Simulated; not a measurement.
**AlGaN2: symmetry broken, then relaxed**

Program: an electronic-structure code. Level of theory: DFT r2SCAN, scalar-relativistic, plane waves, PAW. These are calculated values, not measurements.

## 1. The starting structure

Symmetry: P3m1, No. 156, trigonal system. The conventional cell has a = 3.143 Å, b = 3.143 Å, c = 5.093 Å, α = 90.00°, β = 90.00°, γ = 120.00°. Al (site symmetry 3m) has 4 N at 1.89 to 1.90 Å as nearest neighbours. Ga (site symmetry 3m) is surrounded by 4 N at 1.93 to 1.96 Å. N (site symmetry 3m) is surrounded by 3 Al at 1.90 Å and 1 Ga at 1.96 Å. Around N (site symmetry 3m) lie 1 Al at 1.89 Å and 3 Ga at 1.93 Å.

Coordinates:

```cif
data_structure
_symmetry_space_group_name_H-M 'P 1'
_symmetry_Int_Tables_number 1
_cell_length_a 3.1434
_cell_length_b 5.0930
_cell_length_c 5.4445
_cell_angle_alpha 90.000
_cell_angle_beta 90.000
_cell_angle_gamma 90.000
_cell_volume 87.16
loop_
_atom_site_label
_atom_site_type_symbol
_atom_site_fract_x
_atom_site_fract_y
_atom_site_fract_z
_atom_site_occupancy
Al1 Al 0.00000 0.00069 0.00000 1
Al2 Al 0.50000 0.00069 0.50000 1
Ga1 Ga 0.00000 0.50270 0.33333 1
Ga2 Ga 0.50000 0.50270 0.83333 1
N1 N 0.00000 0.88780 0.33333 1
N2 N 0.50000 0.88780 0.83333 1
N3 N 0.00000 0.37242 0.00000 1
N4 N 0.50000 0.37242 0.50000 1
```

It goes back to a database entry, which need not be the stable form.

It is built from the cell relaxed beforehand with the same method (10.90 Å³/atom).

## 2. Zero of energy

The cell is repeated 2 times, 8 atoms in all. Reference values: F = -10209.6820 eV; pressure 0.00 GPa; largest force 0.003 eV/Å; gap on the mesh 3.39 eV. It was computed beforehand with the settings of the runs below.

## 3. The disturbance

A zone-boundary wave of random shape, sigma 0.02 Å. Displacements in the unstrained cell:

| atom | ux (Å) | uy (Å) | uz (Å) |
| --- | --- | --- | --- |
| Al1 | 0.013 | 0.021 | -0.011 |
| Al2 | -0.013 | -0.021 | 0.011 |
| Ga3 | 0.007 | -0.005 | 0.006 |
| Ga4 | -0.007 | 0.005 | -0.006 |
| N5 | -0.006 | 0.023 | 0.007 |
| N6 | 0.006 | -0.023 | -0.007 |
| N7 | 0.003 | 0.001 | -0.031 |
| N8 | -0.003 | -0.001 | 0.031 |

## 4. The disturbed cell, one point

input.yaml

```yaml
crystal:
  lattice:
    - [-3.1433654436, 0.0, 0.0]
    - [0.0, 0.0, -5.0930331374]
    - [0.0, -5.444468655, 0.0]
  atoms:
    - { symbol: Al, position: [-0.0040975, 0.002900984, -0.0039252788] }
    - { symbol: Al, position: [0.5040975, -0.0015264132, 0.5039252788] }
    - { symbol: Ga, position: [0.9977449538, 0.5016083777, 0.334290587] }
    - { symbol: Ga, position: [0.5022550462, 0.5037878393, 0.8323760796] }
    - { symbol: "N", position: [1.0019415428, 0.8864188903, 0.3290967054] }
    - { symbol: "N", position: [0.4980584572, 0.8891740801, 0.8375699612] }
    - { symbol: "N", position: [-0.0008544696, 0.3785367857, -0.0002201496] }
    - { symbol: "N", position: [0.5008544696, 0.3662994361, 0.5002201496] }
basis:
  ecutwfc: 500
kpoints:
  mp_grid: { grid: [8, 4, 4] }
hamiltonian:
  xc: r2scan
scf:
  occupations: { method: gaussian, width: 0.05 }
output:
  forces: true
  stress: true
  eigenvalues: true
```

Run with:

```
$ dft run input.yaml --threads 1 --pin off --max-ram 2560MiB --backend cpu --events-out ev --progress --plain --runs-dir out
```

**Question.** How long does this run take on 1 thread of Intel Xeon Platinum 8488C (Sapphire Rapids), shared host, and how much memory does it need?

About 31 s, with a peak of 0.61 GiB.
